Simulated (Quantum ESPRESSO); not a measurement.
# TaS2 in Quantum ESPRESSO: further runs

One slab, TaS2, is run at these levels: PBE; tasks: work function.

All numbers are computed with Quantum ESPRESSO 7.5; they aren't measurements. Logs are shortened: lines on timing, memory, paths and dates and some standing lists are left out, and cuts for length are marked.

## 1. The slab as given

The cell holds a slab with vacuum, 6 atoms: a = 3.350 Å, b = 3.350 Å, c = 23.790 Å, α = 90.00°, β = 90.00°, γ = 120.00°.

## 2. Work function, PBE

File pw.in:

```
&CONTROL
  calculation = 'scf'
  prefix = 'pwscf'
  outdir = './tmp'
  pseudo_dir = './pseudo'
  tprnfor = .true.
  disk_io = 'low'
/
&SYSTEM
  ibrav = 0
  celldm(1) = 8
  nat = 6
  ntyp = 2
  ecutwfc = 58
  nbnd = 34
  occupations = 'smearing'
  smearing = 'mv'
  degauss = 0.00073499
/
&ELECTRONS
  conv_thr = 6d-09
  electron_maxstep = 150
  mixing_beta = 0.3
  mixing_mode = 'local-TF'
/
ATOMIC_SPECIES
S     32.0600 S.upf
Ta   180.9479 Ta.upf
CELL_PARAMETERS alat
  0.7913233156121   0.0000000000000   0.0000000000000
 -0.3956616578002   0.6853060939236   0.0000000000000
  0.0000000000000   0.0000000000000   5.6195730631059
ATOMIC_POSITIONS crystal
S      0.6666666667    0.3333333334    0.3152585120
Ta     0.0000000000    0.0000000000    0.3768390080
S      0.3333333333    0.6666666666    0.4384195040
S      0.6666666667    0.3333333334    0.5615804960
Ta     0.0000000000    0.0000000000    0.6231609920
S      0.3333333333    0.6666666666    0.6847414880
K_POINTS automatic
9 9 1 0 0 0
```

File pp_density.in:

```
&INPUTPP
  prefix = 'pwscf'
  outdir = './tmp'
  filplot = 'density.dat'
  plot_num = 0
/
&PLOT
  nfile = 1
  filepp(1) = 'density.dat'
  iflag = 3
  output_format = 6
  fileout = 'density.cube'
/
```

File pp_potential.in:

```
&INPUTPP
  prefix = 'pwscf'
  outdir = './tmp'
  filplot = 'potential.dat'
  plot_num = 11
/
&PLOT
  nfile = 1
  filepp(1) = 'potential.dat'
  iflag = 3
  output_format = 6
  fileout = 'potential.cube'
/
```

File pp_elf.in:

```
&INPUTPP
  prefix = 'pwscf'
  outdir = './tmp'
  filplot = 'elf.dat'
  plot_num = 8
/
&PLOT
  nfile = 1
  filepp(1) = 'elf.dat'
  iflag = 3
  output_format = 6
  fileout = 'elf.cube'
/
```

Potentials or basis: PseudoDojo 0.4.1 SR PBE standard.

On the command line:

```console
$ OMP_NUM_THREADS=1 mpirun -n 2 pw.x -nk 2 -in pw.in > pw.out
$ OMP_NUM_THREADS=1 mpirun -n 1 pp.x -in pp_density.in > pp_density.out
$ OMP_NUM_THREADS=1 mpirun -n 1 pp.x -in pp_potential.in > pp_potential.out
$ OMP_NUM_THREADS=1 mpirun -n 1 pp.x -in pp_elf.in > pp_elf.out
```

pw.out:

```text
This program is part of the open-source Quantum ESPRESSO suite
     for quantum simulation of materials; please cite
         "P. Giannozzi et al., J. Phys.:Condens. Matter 21 395502 (2009);
         "P. Giannozzi et al., J. Phys.:Condens. Matter 29 465901 (2017);
         "P. Giannozzi et al., J. Chem. Phys. 152 154105 (2020);
     in publications or presentations arising from this work. More details at

     Message from routine setup:
     using ibrav=0 with symmetry is DISCOURAGED, use correct ibrav instead

     K-points division:     npool     =       2
     Subspace diagonalization in iterative solution of the eigenvalue problem:
     a serial algorithm will be used

     G-vector sticks info
     --------------------
     sticks:   dense  smooth     PW     G-vecs:    dense   smooth      PW
     Sum         649     649    199                93253    93253   14969

     Using Slab Decomposition

     bravais-lattice index     =            0
     lattice parameter (alat)  =       8.0000  a.u.
     unit-cell volume          =    1560.3134 (a.u.)^3
     number of atoms/cell      =            6
     number of atomic types    =            2
     number of electrons       =        50.00
     number of Kohn-Sham states=           34
     kinetic-energy cutoff     =      58.0000  Ry
     charge density cutoff     =     232.0000  Ry
     scf convergence threshold =      6.0E-09
     mixing beta               =       0.3000
     number of iterations used =            8  local-TF  mixing
     Exchange-correlation= PBE
                           (   1   4   3   4   0   0   0)

     celldm(1)=   8.000000  celldm(2)=   0.000000  celldm(3)=   0.000000
     celldm(4)=   0.000000  celldm(5)=   0.000000  celldm(6)=   0.000000

     crystal axes: (cart. coord. in units of alat)
               a(1) = (   0.791323   0.000000   0.000000 )
               a(2) = (  -0.395662   0.685306   0.000000 )
               a(3) = (   0.000000   0.000000   5.619573 )

     reciprocal axes: (cart. coord. in units 2 pi/alat)
               b(1) = (  1.263706  0.729601 -0.000000 )
               b(2) = (  0.000000  1.459202  0.000000 )
               b(3) = (  0.000000 -0.000000  0.177949 )

     PseudoPot. # 1 for S  read from file:
     S.upf
     Pseudo is Norm-conserving + core correction, Zval =  6.0
     Generated using ONCVPSP code by D. R. Hamann
     Using radial grid of 1146 points,  6 beta functions with:
                l(1) =   0
                l(2) =   0
                l(3) =   1
                l(4) =   1
                l(5) =   2
                l(6) =   2

     PseudoPot. # 2 for Ta read from file:
     Ta.upf
     Pseudo is Norm-conserving + core correction, Zval = 13.0
     Generated using ONCVPSP code by D. R. Hamann
     Using radial grid of 1450 points,  8 beta functions with:
                l(1) =   0
                l(2) =   0
                l(3) =   1
                l(4) =   1
                l(5) =   2
                l(6) =   2
                l(7) =   3
                l(8) =   3

     atomic species   valence    mass     pseudopotential
     S                 6.00    32.06000     S ( 1.00)
     Ta               13.00   180.94790     Ta( 1.00)

     12 Sym. Ops., with inversion, found

   Cartesian axes

     site n.     atom                  positions (alat units)
         1        S      tau(   1) = (   0.3956617   0.2284354   1.7716182  )
         2        Ta     tau(   2) = (   0.0000000   0.0000000   2.1176743  )
         3        S      tau(   3) = (   0.0000000   0.4568707   2.4637304  )
         4        S      tau(   4) = (   0.3956617   0.2284354   3.1558426  )
         5        Ta     tau(   5) = (   0.0000000   0.0000000   3.5018987  )
         6        S      tau(   6) = (   0.0000000   0.4568707   3.8479548  )

     number of k points=    12  Marzari-Vanderbilt smearing, width (Ry)=  0.0007
                       cart. coord. in units 2pi/alat
        k(    1) = (   0.0000000   0.0000000   0.0000000), wk =   0.0246914
        k(    2) = (   0.0000000   0.1621336   0.0000000), wk =   0.1481481
        k(    3) = (   0.0000000   0.3242671   0.0000000), wk =   0.1481481
        k(    4) = (   0.0000000   0.4864007   0.0000000), wk =   0.1481481
        k(    5) = (   0.0000000   0.6485342   0.0000000), wk =   0.1481481
        k(    6) = (   0.1404118   0.2432003   0.0000000), wk =   0.1481481
        k(    7) = (   0.1404118   0.4053339   0.0000000), wk =   0.2962963
        k(    8) = (   0.1404118   0.5674674   0.0000000), wk =   0.2962963
        k(    9) = (   0.1404118   0.7296010   0.0000000), wk =   0.1481481
        k(   10) = (   0.2808235   0.4864007   0.0000000), wk =   0.1481481
        k(   11) = (   0.2808235   0.6485342   0.0000000), wk =   0.2962963
        k(   12) = (   0.4212353   0.7296010   0.0000000), wk =   0.0493827

     Dense  grid:    93253 G-vectors     FFT dimensions: (  32,  32, 225)

     Initial potential from superposition of free atoms

     starting charge      49.9980, renormalised to      50.0000

     negative rho (up, down):  3.434E-05 0.000E+00
     Starting wfcs are   36 randomized atomic wfcs

     Self-consistent Calculation

     iteration #  1     ecut=    58.00 Ry     beta= 0.30
     Davidson diagonalization with overlap
     ethr =  1.00E-02,  avg # of iterations =  4.4

     Threshold (ethr) on eigenvalues was too large:
     Diagonalizing with lowered threshold

     Davidson diagonalization with overlap
     ethr =  5.17E-04,  avg # of iterations =  3.0

     total energy              =    -349.18414804 Ry
     estimated scf accuracy    <       0.27631817 Ry

     iteration #  2     ecut=    58.00 Ry     beta= 0.30
     Davidson diagonalization with overlap
     ethr =  5.53E-04,  avg # of iterations =  1.0

     total energy              =    -349.12652748 Ry
     estimated scf accuracy    <       0.14908363 Ry

     iteration #  3     ecut=    58.00 Ry     beta= 0.30
     Davidson diagonalization with overlap
     ethr =  2.98E-04,  avg # of iterations =  2.0

     total energy              =    -349.14789244 Ry
     estimated scf accuracy    <       0.01904442 Ry

     iteration #  4     ecut=    58.00 Ry     beta= 0.30
     Davidson diagonalization with overlap
     ethr =  3.81E-05,  avg # of iterations =  3.8

     total energy              =    -349.14625542 Ry
     estimated scf accuracy    <       0.00951941 Ry

     iteration #  5     ecut=    58.00 Ry     beta= 0.30
     Davidson diagonalization with overlap
     ethr =  1.90E-05,  avg # of iterations =  2.6

     total energy              =    -349.14737086 Ry
     estimated scf accuracy    <       0.00182287 Ry

     iteration #  6     ecut=    58.00 Ry     beta= 0.30
     Davidson diagonalization with overlap
     ethr =  3.65E-06,  avg # of iterations =  4.7

     total energy              =    -349.14674864 Ry
     estimated scf accuracy    <       0.00592690 Ry

     iteration #  7     ecut=    58.00 Ry     beta= 0.30
     Davidson diagonalization with overlap
     ethr =  3.65E-06,  avg # of iterations =  2.3
[... 56 lines left out ...]
     iteration # 14     ecut=    58.00 Ry     beta= 0.30
     Davidson diagonalization with overlap
     ethr =  3.83E-10,  avg # of iterations =  3.1

     negative rho (up, down):  1.189E-05 0.000E+00

     total energy              =    -349.14728568 Ry
     estimated scf accuracy    <       0.00000019 Ry

     iteration # 15     ecut=    58.00 Ry     beta= 0.30
     Davidson diagonalization with overlap
     ethr =  3.72E-10,  avg # of iterations =  2.2

     negative rho (up, down):  7.029E-06 0.000E+00

     total energy              =    -349.14728573 Ry
     estimated scf accuracy    <       0.00000002 Ry

     iteration # 16     ecut=    58.00 Ry     beta= 0.30
     Davidson diagonalization with overlap
     ethr =  3.01E-11,  avg # of iterations =  2.3

     negative rho (up, down):  7.310E-06 0.000E+00

     total energy              =    -349.14728570 Ry
     estimated scf accuracy    <       0.00000001 Ry

     iteration # 17     ecut=    58.00 Ry     beta= 0.30
     Davidson diagonalization with overlap
     ethr =  2.39E-11,  avg # of iterations =  2.3

     End of self-consistent calculation

          k = 0.0000 0.0000 0.0000 ( 11647 PWs)   bands (ev):

   -66.1371 -66.1371 -32.6123 -32.6122 -32.5743 -32.5743 -32.5743 -32.5743
   -12.4173 -12.2784 -10.7508 -10.5103  -4.0223  -3.3929  -1.5930  -1.5930
    -1.5784  -1.5784  -0.3967   0.6628   1.7714   1.7714   1.8399   1.8399
     2.6747   2.6747   2.6891   2.6891   3.1447   3.6678   6.8745   6.8745
     7.0833   7.0833

          k = 0.0000 0.1621 0.0000 ( 11683 PWs)   bands (ev):

   -66.1356 -66.1356 -32.6107 -32.6107 -32.6051 -32.6051 -32.5825 -32.5825
   -12.2257 -12.0861 -10.7342 -10.5121  -3.8093  -3.1937  -2.1126  -1.9348
    -1.4980  -1.4765   0.1182   0.5034   0.5994   0.9303   1.1332   1.2080
     2.7395   2.7970   3.3823   3.3919   3.5682   4.0785   6.3565   6.4942
     6.7792   7.0160

          k = 0.0000 0.3243 0.0000 ( 11635 PWs)   bands (ev):

   -66.1317 -66.1317 -32.7011 -32.7011 -32.6032 -32.6032 -32.5875 -32.5875
   -11.7103 -11.5720 -10.6839 -10.5102  -3.3200  -2.7998  -2.6267  -2.2806
    -1.3430  -1.3033  -1.2833  -1.1442   0.4624   0.5219   0.6073   0.9362
     2.2773   2.4001   4.1546   4.1815   4.2017   4.6364   6.1892   6.5158
     6.8130   7.0691

          k = 0.0000 0.4864 0.0000 ( 11631 PWs)   bands (ev):

   -66.1272 -66.1272 -32.8020 -32.8020 -32.6267 -32.6267 -32.5673 -32.5672
   -11.1132 -10.9958 -10.5303 -10.4114  -3.4692  -3.2672  -2.7153  -2.3772
    -2.0223  -1.5742  -1.3835  -1.3251  -0.0786   0.3829   0.4075   0.4894
     1.7988   2.0036   4.6687   4.7248   4.8009   5.1328   7.0195   7.1071
     7.3948   7.5615

          k = 0.0000 0.6485 0.0000 ( 11630 PWs)   bands (ev):

   -66.1243 -66.1243 -32.8668 -32.8668 -32.6419 -32.6419 -32.5540 -32.5539
   -10.8804 -10.8172 -10.1466 -10.0669  -4.2471  -4.1797  -2.5884  -2.2309
    -1.6848  -1.5678  -1.5144  -1.4483  -0.5039   0.0965   0.4615   0.5938
     1.5955   1.8118   5.0510   5.0657   5.4941   5.5746   7.2765   7.3329
     7.6704   7.6805

          k = 0.1404 0.2432 0.0000 ( 11653 PWs)   bands (ev):

   -66.1329 -66.1329 -32.6706 -32.6706 -32.6010 -32.6010 -32.5922 -32.5922
   -11.8695 -11.7299 -10.7029 -10.5144  -3.4265  -2.8565  -2.5415  -2.2671
    -1.4713  -1.4485  -0.4681  -0.4477   0.1715   0.2520   0.5750   1.0559
     2.8849   3.0491   3.4492   3.4877   4.2699   4.6708   6.2920   6.5381
     6.5616   6.6114
[... 19 lines left out ...]
   -66.1236 -66.1236 -32.8640 -32.8640 -32.6667 -32.6667 -32.5505 -32.5505
   -10.7689 -10.7195 -10.0924 -10.0353  -4.1819  -4.1539  -2.5646  -2.3780
    -1.6845  -1.6552  -1.4677  -1.3606  -0.4365  -0.4093  -0.2779   0.0220
     2.2518   2.5083   4.9862   5.0041   5.4115   5.4244   6.8583   7.0918
     7.4053   7.9566

          k = 0.2808 0.4864 0.0000 ( 11632 PWs)   bands (ev):

   -66.1253 -66.1253 -32.8066 -32.8066 -32.6774 -32.6774 -32.5584 -32.5583
   -10.7405 -10.6109 -10.5387 -10.4781  -3.1383  -3.0867  -2.9577  -2.6998
    -1.8862  -1.4823  -1.3837  -1.2391  -1.1975  -1.1330   0.1073   0.1489
     3.2288   3.3332   3.6469   3.9852   5.3879   5.4310   6.2045   6.3279
     7.9331   8.3220

          k = 0.2808 0.6485 0.0000 ( 11623 PWs)   bands (ev):

   -66.1231 -66.1231 -32.8290 -32.8290 -32.7169 -32.7169 -32.5483 -32.5483
   -10.5492 -10.4956 -10.2382 -10.1981  -3.5891  -3.5796  -2.8103  -2.6909
    -1.9122  -1.8606  -1.3380  -1.2542  -1.2010  -1.0406  -0.3887  -0.3152
     3.1698   3.4164   4.2926   4.5485   5.1463   5.1716   6.5133   6.6134
     7.7866   8.3003

          k = 0.4212 0.7296 0.0000 ( 11586 PWs)   bands (ev):

   -66.1223 -66.1223 -32.7839 -32.7839 -32.7838 -32.7838 -32.5449 -32.5449
   -10.3255 -10.3255 -10.2659 -10.2659  -3.0535  -2.8983  -2.8983  -2.8864
    -2.7937  -2.7937  -1.0688  -1.0688  -0.9460  -0.9266  -0.9266  -0.6557
     3.8575   3.8995   4.2967   4.2967   4.6354   4.6354   7.0312   7.0312
     7.4864   7.4864

     the Fermi energy is     2.6021 ev

!    total energy              =    -349.14728572 Ry
     estimated scf accuracy    <          4.3E-09 Ry
     smearing contrib. (-TS)   =       0.00000445 Ry
     internal energy E=F+TS    =    -349.14729016 Ry

     The total energy is F=E-TS. E is the sum of the following terms:
     one-electron contribution =   -2111.53855073 Ry
     hartree contribution      =    1060.05768586 Ry
     xc contribution           =     -84.85112117 Ry
     ewald contribution        =     787.18469587 Ry

     convergence has been achieved in  17 iterations

     Forces acting on atoms (cartesian axes, Ry/au):

     atom    1 type  1   force =     0.00000000    0.00000000   -0.05363662
     atom    2 type  2   force =     0.00000000    0.00000000    0.00059859
     atom    3 type  1   force =     0.00000000    0.00000000    0.04818114
     atom    4 type  1   force =     0.00000000    0.00000000   -0.04818114
     atom    5 type  2   force =    -0.00000000   -0.00000000   -0.00059859
     atom    6 type  1   force =     0.00000000   -0.00000000    0.05363662

     Total force =     0.101967     Total SCF correction =     0.000146

=------------------------------------------------------------------------------=
   JOB DONE.
=------------------------------------------------------------------------------=
```

Run time: 83 s. Hardware: 2 MPI ranks of Arm Neoverse V1, shared host; peak memory 0.44 GiB.

What came out:

* Free energy: -4750.3908 eV
* Largest force: 1.379 eV/Å
* Band gap on the k mesh: none (metal or under the smearing width)
* Work function of the upper face: 5.15 eV
* Work function of the lower face: 5.15 eV

Forces on the atoms (eV/Å):
```
S    0.000  0.000 -1.379
Ta   0.000  0.000  0.015
S    0.000  0.000  1.239
S    0.000  0.000 -1.239
Ta   0.000  0.000 -0.015
S    0.000  0.000  1.379
```

Levels at points of the mesh, in eV from the Fermi level:
| k point | band 21 | band 22 | band 23 | band 24 | band 25 | band 26 | band 27 | band 28 |
| --- | --- | --- | --- | --- | --- | --- | --- | --- |
| (0.00, 0.00, 0.00) | -0.83 | -0.83 | -0.76 | -0.76 | 0.07 | 0.07 | 0.09 | 0.09 |

Spin-orbit coupling is left out, which matters for the levels of Ta.

(Continued in part 2 of 4.)
